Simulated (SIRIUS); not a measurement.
Crystal: TiSi.

```
Ti Si
1.0
     1.81618   -2.11762    0.00000
     1.81618    2.11762    0.00000
     0.00000    0.00000    3.80393
Ti Si
1 1
Direct
  0.50000 0.50000 0.00000
  0.00000 0.00000 0.50000
```

The cell comes from a database or a generator and needn't be the stable form of this composition.

Base run:

| Item | Value |
| --- | --- |
| Program | SIRIUS 7.10.0 |
| Functional | LDA |
| Potentials or basis | PseudoDojo 0.4.1 PBE standard (scalar relativistic) |
| Cutoff | 1152 eV |
| Density cutoff | 4606 eV |
| k mesh | 7 × 7 × 5 |
| Occupations | fermi-dirac, width 0.05 eV |
| Spin | no spin polarisation |

Its results: band gap on the k mesh none (metal or under the smearing width); pressure -6.3 GPa.

**Question.** After a change of settings the same cell gave: band gap on the k mesh none (metal or under the smearing width); pressure -17.0 GPa. Which change was it?
A. functional from LDA to BLYP; libxc names from ["XC_LDA_X", "XC_LDA_C_PW"] to ["XC_GGA_X_B88", "XC_GGA_C_LYP"]
B. functional from LDA to AM05; libxc names from ["XC_LDA_X", "XC_LDA_C_PW"] to ["XC_GGA_X_AM05", "XC_GGA_C_AM05"]
C. functional from LDA to BP86; libxc names from ["XC_LDA_X", "XC_LDA_C_PW"] to ["XC_GGA_X_B88", "XC_GGA_C_P86"]
D. functional from LDA to GAM; libxc names from ["XC_LDA_X", "XC_LDA_C_PW"] to ["XC_GGA_X_GAM", "XC_GGA_C_GAM"]

**Answer.** D.

Caveats: the potentials were made for another functional, which shifts forces and pressure.

Runs at the PBE level aren't shown here.

Cost: 9 timed runs behind this (inputs of 2 atoms) needed 29 to 36 s of wall time each (median 30 s), on one thread of Arm Neoverse V2. Of these: BP86 single point, 29 s; BLYP single point, 30 s; AM05 single point, 30 s; LDA single point, 30 s; GAM single point, 36 s. This isn't a like-for-like benchmark. The hosts were shared, so the times are rough.
